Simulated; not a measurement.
# TiS (P-6m2): further runs, part 2 of 2

## Step 4: Relaxation of cell and atoms, PBEsol, target pressure 5 GPa, at which the enthalpy is minimised

input.yaml

```yaml
crystal:
  lattice:
    - [3.2671707815, 0.0, 0.0]
    - [-1.6335853908, 2.8294528953, 0.0]
    - [0.0, 0.0, 3.21706211]
  atoms:
    - { symbol: Ti, position: [0.6666666667, 0.3333333333, 0.0] }
    - { symbol: S, position: [0.0, 0.0, 0.5] }
hamiltonian:
  xc: pbesol
  pseudopotentials: { kind: paw }
kpoints:
  mp_grid: { grid: [9, 9, 8] }
scf:
  occupations: { method: fermi_dirac, width: 0.05 }
output:
  forces: true
  stress: true
  eigenvalues: true
  write_density: true
  write_potential: true
  elf: true
  volumetric_format: npy
relax:
  f_tol: 0.01
  max_steps: 40
  cell: { stress_tol: 0.05, p_target: 5.0 }
```

Potentials or basis: built-in PAW.

Run with:

```bash
$ dft run input.yaml --threads 2 --pin off --max-ram 5632MiB --backend cpu --events-out ev --progress --plain --runs-dir out
```

Log:

```text
Warning: RAYON_NUM_THREADS=2 ignored (pool sized by the plan → 2); use --threads N
Engine: dft, aarch64-unknown-linux-gnu
Pseudopotentials: kind: paw
Pseudopotential: Ti, paw, valence charge 12, recommended cutoff 420 eV (normal), Ti.paw
Pseudopotential: S, paw, valence charge 6, recommended cutoff 420 eV (normal), S.paw
Functional definition: PBEsol
  exchange = pbesol_x
  correlation = pbesol_c
Crystal: 2 atoms, lattice volume = 29.740 Å³
Basis set: ecut = 420 eV, 611 PW (Γ), exchange–correlation on 48×48×48 points (8 copies of the dense FFT grid, shifted against one another)
Bands: 13, of which v1, the nominal top of the filled ones, is band 9 counted from 1 (8 counted from 0)
Symmetry: 12 space group operations
Space group: P-6m2 (ITA 187), of the structure as read, at distance tolerance 3.1e-5 Å
k-points: 60 of 648 (time reversal used)
Non-local potential: Ti, projectors of the file, l = 0: 3, l = 1: 2, l = 2: 3, l = 3: 1
Non-local potential: S, projectors of the file, l = 0: 2, l = 1: 2, l = 2: 2
PAW form: soft (Blöchl's): semilocal exchange-correlation on the pseudo side does not see the compensation charge
PAW frozen core: Ti, regenerated for the run's functional, and the local potential with it (the file was generated under x = pbe(κ = 0.804, μ = 0.2195149727645171), c = pbe(β = 0.06672455060314922))
PAW frozen core: S, regenerated for the run's functional, and the local potential with it (the file was generated under x = pbe(κ = 0.804, μ = 0.2195149727645171), c = pbe(β = 0.06672455060314922))
PAW one-centre angular grid: Ti, 590 points (default); XC on 64 Gauss nodes
PAW one-centre angular grid: S, 110 points (default); XC on 64 Gauss nodes
Initial density: superposition of atomic densities (neutral atoms: chi_scale 0, normalization atom), corrected by the library's trained network
Initial wavefunctions: pseudopotential atomic-orbital guess
Functional: x = pbesol(κ = 0.804, μ = 0.12345679012345678), c = pbesol(β = 0.046)
SCF iter   1: F=—  HF=-3362.069482 eV  |F-HF|=—  |Δ(HF+E_count)|=         —  Δρ=9.57e-3  dr2=2.41e-2  ethr=1.77e-3  ⟨swp⟩=5.0  Hψ=4221  notcnv=0
preconditioner: auto → none  [metal: Δε(μ)=0.107 eV  Ē_g=8.090 eV  σ=0.050 eV  W_gap=0.49  n_scr=8 (ndim 8)  ℏωp=21.5 eV  f_vac=0.000  D(μ)=0.28/eV (n_scr^D=0)  sad-step TF]
SCF iter   2: F=—  HF=-3362.063391 eV  |F-HF|=—  |Δ(HF+E_count)|=   6.09e-3  Δρ=4.78e-3  dr2=6.41e-3  ethr=1.34e-4  ⟨swp⟩=2.0  Hψ=1496  notcnv=0
SCF iter   3: F=—  HF=-3362.061775 eV  |F-HF|=—  |Δ(HF+E_count)|=   1.62e-3  Δρ=4.91e-4  dr2=3.85e-5  ethr=3.56e-5  ⟨swp⟩=2.5  Hψ=1435  notcnv=0
SCF iter   4: F=—  HF=-3362.061773 eV  |F-HF|=—  |Δ(HF+E_count)|=   2.61e-6  Δρ=7.55e-5  dr2=1.98e-6  ethr=2.14e-7  ⟨swp⟩=2.4  Hψ=1280  notcnv=0
iter 5 did not close the SCF: its close was put off for the readings that it lacked (scf_convergence_deferred on its scf_iter line)
SCF iter   5: F=-3362.061773 eV  HF=-3362.061773 eV  |F-HF|=9.04e-9  |Δ(HF+E_count)|=   2.00e-7  Δρ=1.37e-5  dr2=4.23e-8  ethr=1.10e-8  ⟨swp⟩=2.0  Hψ=1079  notcnv=0
SCF iter   6: F=-3362.061773 eV  HF=-3362.061773 eV  |F-HF|=3.41e-10  |Δ(HF+E_count)|=   9.26e-9  Δρ=1.84e-6  dr2=5.21e-10  ethr=2.35e-10  ⟨swp⟩=5.1  Hψ=4009  notcnv=0
SCF 1 converged in 6 iterations: F = -3362.061773 eV  dr2 = 5.21e-10
relax step   1: F+E_penalty+E_count = -3362.06177258 eV  Δ(F+E_penalty+E_count) = +0.000e0 eV  max|allowed force component| = 4.626e-17 eV/Å  Δτ_max = 0.0000 Å  P = -5.518 GPa  Ω = 29.740 Å³  (6 SCF iters, dr2 threshold 1.00e-7 eV, accepted)
Crystal: 2 atoms, lattice volume = 27.693 Å³
Basis set: ecut = 420 eV, 539 PW (Γ), exchange–correlation on 48×48×48 points (8 copies of the dense FFT grid, shifted against one another)
Initial density: handed on by an earlier stage of this run
Initial wavefunctions: those handed on with the density
[... 40 lines left out ...]
SCF iter   1: F=—  HF=-3362.068486 eV  |F-HF|=—  |Δ(HF+E_count)|=         —  Δρ=4.73e-5  dr2=7.85e-8  ethr=3.50e-8  ⟨swp⟩=3.1  Hψ=6466  notcnv=0
preconditioner: auto → none  [metal: Δε(μ)=0.111 eV  Ē_g=8.433 eV  σ=0.050 eV  W_gap=0.46  n_scr=8 (ndim 8)  ℏωp=22.3 eV  f_vac=0.000  D(μ)=0.31/eV (n_scr^D=0)]
SCF iter   2: F=—  HF=-3362.068490 eV  |F-HF|=—  |Δ(HF+E_count)|=   3.29e-6  Δρ=2.29e-5  dr2=1.66e-8  ethr=4.36e-10  ⟨swp⟩=2.2  Hψ=1315  notcnv=0
SCF iter   3: F=—  HF=-3362.068490 eV  |F-HF|=—  |Δ(HF+E_count)|=   2.26e-8  Δρ=2.48e-6  dr2=4.31e-10  ethr=9.20e-11  ⟨swp⟩=2.5  Hψ=1321  notcnv=0
iter 4 did not close the SCF: its close was put off for the readings that it lacked (scf_convergence_deferred on its scf_iter line)
SCF iter   4: F=-3362.068490 eV  HF=-3362.068490 eV  |F-HF|=5.00e-12  |Δ(HF+E_count)|=  2.46e-10  Δρ=3.79e-7  dr2=1.16e-11  ethr=2.40e-12  ⟨swp⟩=2.2  Hψ=1218  notcnv=0
iter 5 did not close the SCF: its close was put off for the readings that it lacked (scf_convergence_deferred on its scf_iter line)
SCF iter   5: F=-3362.068490 eV  HF=-3362.068490 eV  |F-HF|=0.00e0  |Δ(HF+E_count)|=  8.19e-12  Δρ=2.95e-8  dr2=1.73e-13  ethr=1.00e-12  ⟨swp⟩=1.0  Hψ=780  notcnv=0
iter 6 did not close the SCF: its close was put off for the readings that it lacked (scf_convergence_deferred on its scf_iter line)
SCF iter   6: F=-3362.068490 eV  HF=-3362.068490 eV  |F-HF|=9.09e-13  |Δ(HF+E_count)|=  9.09e-13  Δρ=3.99e-9  dr2=3.40e-15  ethr=1.00e-12  ⟨swp⟩=1.0  Hψ=780  notcnv=0
iter 7 did not close the SCF: its close was put off for the readings that it lacked (scf_convergence_deferred on its scf_iter line)
SCF iter   7: F=-3362.068490 eV  HF=-3362.068490 eV  |F-HF|=1.36e-12  |Δ(HF+E_count)|=    0.00e0  Δρ=1.09e-9  dr2=1.75e-16  ethr=1.00e-12  ⟨swp⟩=1.0  Hψ=780  notcnv=0
SCF iter   8: F=-3362.068490 eV  HF=-3362.068490 eV  |F-HF|=4.55e-13  |Δ(HF+E_count)|=  9.09e-13  Δρ=2.15e-10  dr2=6.85e-18  ethr=1.00e-12  ⟨swp⟩=1.7  Hψ=1877  notcnv=0
SCF 5 converged in 8 iterations: F = -3362.068490 eV  dr2 = 6.85e-18
relax step   5: F+E_penalty+E_count = -3362.06848957 eV  Δ(F+E_penalty+E_count) = +1.876e-4 eV  max|allowed force component| = 9.252e-18 eV/Å  Δτ_max = 0.0000 Å  P = +4.988 GPa  Ω = 27.776 Å³  stress off target by 2.30e-2 GPa  SCF on the basis re-selected at this cell (its energy is not comparable with the rows above)  (8 SCF iters)
basis re-selected at this cell: Δ(F+E_penalty+E_count) = +1.876e-4 eV, ΔP = +0.003 GPa vs the last step (what re-selecting the basis moved, of the pressure what is left beyond the Pulay correction that the steps carried, after the strain that the cell walked since its last selection, with what the two solves' SCF thresholds leave and, on support functions, any second-order correction that the steps lacked; it is no measure of the basis error at this ecutwfc). This SCF's stress stands 2.30e-2 GPa from its target on what of the cell is left free (relax.cell.stress_tol is 5.00e-2 GPa) and its largest allowed force component is 9.25e-18 eV/Å (relax.f_tol is 1.00e-2 eV/Å): within both
SCF converged after 8 iterations
Free energy (F): -3362.068490 eV
Harris-Foulkes:  -3362.068490 eV  (|F-HF|=4.55e-13)
Internal energy: -3362.065698 eV  (E = F + TS)
E sigma→0 (E₀):  -3362.067094 eV
Entropy (-TS):   -0.002792 eV (-1.396 meV/atom)
Fermi energy:    14.577372 eV
--- Per-component energies (eV) ---
  E_band       = -111.465834
  E_kinetic    = 386.705208
  E_local      = -884.798029  (includes V_loc(G=0)·N_el)
  E_nonlocal   = 37.333676
  E_hartree    = 369.570117
  E_xc         = -196.547355
  E_vxc        = -213.890178  (∫ρ·V_xc dr)
  E_paw        = -1607.076025  (= ΣΔE_a)
  E_vpaw       = -175.956870  (= ΣTr[D̂ρ^β])
  E_aug_tail   = 0.000125  (compensation charges beyond the density's cutoff)
  E_ewald      = -1467.454748
  E_core_change = 0.201334  (= ΣΔE_core)
  E_smearing   = -0.002792  (= −TS)
  E_closure    = 0.000000  (closes the sum)
  Σ components = -3362.068490   (vs F -3362.068490, Δ=0.00e0)
--- Forces (eV/Å), atoms counted from 1 ---
  atom   1  Ti    -0.00000000     0.00000000     0.00000000
  atom   2  S     -0.00000000     0.00000000     0.00000000
  max |Σ_I F_I| component: 1.25e-16 eV/Å
--- Stress (GPa, compression-positive) ---
        4.994197      -0.000000      -0.000000
       -0.000000       4.994197      -0.000000
       -0.000000      -0.000000       4.977026
  P = ⅓ Tr σ = 4.9885 GPa (49.885 kbar)
--- Band table (eV; the first three rows and the last of 60) ---
  k-point 0: bands = ["-42.2267", "-18.6704", "-18.4691", "-18.4691", "-1.5172", "11.4183", "11.4183", "11.8515", "12.1984", "16.0223", "16.0223", "17.5264", "17.5264"]
  k-point 1: bands = ["-42.2238", "-18.7072", "-18.4660", "-18.4660", "-1.3284", "10.2552", "11.5128", "11.5128", "13.4873", "15.4789", "15.4789", "17.8163", "17.8163"]
  k-point 2: bands = ["-42.2169", "-18.7950", "-18.4585", "-18.4585", "-0.8222", "8.4286", "11.7390", "11.7390", "14.7650", "14.7774", "14.7774", "17.6822", "17.6822"]
  k-point 59: bands = ["-42.1732", "-18.8283", "-18.6390", "-18.6101", "1.0812", "7.7715", "8.2334", "9.7169", "14.4052", "16.9180", "17.3129", "18.2515", "19.0875"]
--- Relaxed structure (4 steps of the walk, 4 accepted, 1 SCFs on fresh bases) ---
  F+E_penalty+E_count = -3362.06848957 eV   max|allowed force component| = 9.252e-18 eV/Å   (the final SCF, on the basis selected at the relaxed cell)
  cell:  # Å, volume = 27.7759 Å³
    - [3.185397407872761, 2.8144942188005434e-11, 2.568544259869427e-18]
    - [-1.5926987039607547, 2.7586350763528396, -1.2842721299543663e-18]
    - [2.5291504389809814e-18, 1.733168448949485e-33, 3.16089795187889]
  atoms:
    - { symbol: Ti, position: [0.6666666666666666, 0.3333333333333333, -1.4444474582904269e-34] }
    - { symbol: S, position: [-2.7755575615628914e-17, -2.8361341922617052e-34, 0.49999999999999994] }
```

It took 5.9 s on 2 threads of Arm Neoverse V2, shared host; peak memory 0.33 GiB.

Results:

* Free energy: -3362.0685 eV
* Relaxed volume: 13.89 Å³/atom
* Relaxed cell: a = 3.185 Å, b = 3.185 Å, c = 3.161 Å, α = 90.00°, β = 90.00°, γ = 120.00°
* Space group after relaxing (to 0.05 Å): P-6m2 (No. 187)
* Energy change on relaxing (the enthalpy is what falls): -3.4 meV/atom
* Ionic steps: 5
* Pressure after relaxing: 5.0 GPa
* Band gap on the k mesh: none (metal or under the smearing width)

The path:
```
step  energy change (eV)  largest force (eV/Å)  volume (Å³)
   1              0.0000                0.0000        29.74
   2             -0.0002                0.0000        27.69
   3             -0.0068                0.0000        27.78
   4             -0.0069                0.0000        27.78
   5             -0.0067                0.0000        27.78
```

Final structure:
```
Ti S
1.0
     3.18540    0.00000    0.00000
    -1.59270    2.75864    0.00000
     0.00000    0.00000    3.16090
Ti S
1 1
Direct
  0.66667 0.33333 0.00000
  0.00000 0.00000 0.50000
```

Caveat: the plane-wave basis is chosen anew once the cell has moved, so the energies of steps on either side of that aren't comparable; the PAW data sets come from PBE, with cores solved anew for the run's functional, which leaves a small shift of forces and pressure.

## Step 5: Overview

```tsv
cell	target pressure (GPa)	gap on the mesh (eV)	pressure (GPa)
relaxed	-	none	0.0
relaxed to 2 GPa	2	none	2.0
relaxed to 5 GPa	5	none	5.0
```

Alike in all rows: task relaxation of cell and atoms; level PBEsol; potentials or basis built-in PAW; no spin polarisation; k mesh 9 × 9 × 8; cutoff (eV) 420; smearing fermi-dirac 0.05 eV.

Caveats: the plane-wave basis is chosen anew once the cell has moved, so the energies of steps on either side of that aren't comparable; the PAW data sets come from PBE, with cores solved anew for the run's functional, which leaves a small shift of forces and pressure.

Total energies depend on the potentials used, so only differences within one code and one set of settings carry meaning.
